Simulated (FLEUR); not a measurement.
# NbW: band structure with LDA

Crystal: NbW.

```
CELL_PARAMETERS angstrom
1.61743 -2.27363 0.00000
1.61743 2.27363 0.00000
0.00000 0.00000 4.59849
ATOMIC_POSITIONS crystal
W 0.50000 0.50000 0.50000
Nb 0.00000 0.00000 0.00000
```

The cell comes from a database or a generator and needn't be the stable form of this composition.

```yaml
Program: FLEUR MaX-R8.1 (later development tree)
Task: band structure
Functional: LDA
Potentials_or_basis: all-electron
Basis: FLAPW
Kmax: 4.1 1/bohr
k_mesh: 10 × 10 × 6
Occupations: fermi-dirac, width 0.05 eV
Spin: no spin polarisation
Gmax: 12.7 1/bohr
Muffin-tin_radii: W 2.44, Nb 2.44 bohr
lmax: W 10, Nb 10
lnonsphr: W 10, Nb 10
Local_orbitals_a_species: W 4, Nb 5
Max_iterations: 60
Mixing_factor: 0.05
Mixer: Anderson
Mixer_history: 15
Density_convergence: 1e-05 me/bohr^3
```

```json
{"Band gap along the path": "none (metal or under the smearing width)", "Valence electrons inside the program's atomic spheres": "W 25.79; Nb 10.94 (radii W 2.44, Nb 2.44 bohr)"}
```

Levels at the corners of the path, in eV from the Fermi level:
```csv
point,band 17,band 18,band 19,band 20,band 21,band 22,band 23,band 24
Γ,-4.43,-2.35,-0.11,-0.08,-0.02,1.88,2.78,2.93
X,-3.55,-3.27,-2.28,0.24,2.86,3.07,3.40,3.88
S,-2.70,-2.13,-1.82,-0.96,-0.82,2.39,3.12,3.43
R,-4.29,-2.44,-2.04,1.58,2.34,2.94,2.95,3.78
A,-2.18,-2.10,-2.05,-1.91,-1.80,3.46,3.46,3.84
Z,-4.25,-1.75,-0.96,-0.89,-0.42,2.14,2.23,2.84
Γ,-4.43,-2.35,-0.11,-0.08,-0.02,1.88,2.78,2.93
Y,-4.41,-4.33,-2.24,1.99,2.97,3.79,5.62,5.72
X1,-3.55,-3.27,-2.28,0.24,2.86,3.07,3.40,3.88
A1,-2.18,-2.10,-2.05,-1.91,-1.80,3.46,3.46,3.84
T,-3.15,-2.47,-2.22,0.12,0.70,0.79,1.80,5.91
Y,-4.41,-4.33,-2.24,1.99,2.97,3.79,5.62,5.72
Z,-4.25,-1.75,-0.96,-0.89,-0.42,2.14,2.23,2.84
T,-3.15,-2.47,-2.22,0.12,0.70,0.79,1.80,5.91
```

Core levels (eV from the Fermi level):
| atom | levels |
| --- | --- |
| 1 W | 1s1/2 -69336.5, 2s1/2 -11956.0, 2p1/2 -11435.9, 2p3/2 -10084.5, 3s1/2 -2748.6, 3p1/2 -2516.6, 3p3/2 -2224.5, 4s1/2 -561.8, 3d3/2 -1832.8, 3d5/2 -1769.2, 4p1/2 -465.7, 4p3/2 -397.7, 4d3/2 -239.6, 4d5/2 -227.0 |
| 2 Nb | 1s1/2 -18768.6, 2s1/2 -2621.7, 2p1/2 -2407.3, 2p3/2 -2311.7, 3s1/2 -433.1, 3p1/2 -352.4, 3p3/2 -336.9, 3d3/2 -193.7, 3d5/2 -190.9 |

Wall time 110 s on 1 thread of Arm Neoverse V2, with other jobs on the host, peak memory 0.07 GiB.

Caveat: spin-orbit coupling is left out, which moves the levels of the heavy elements.
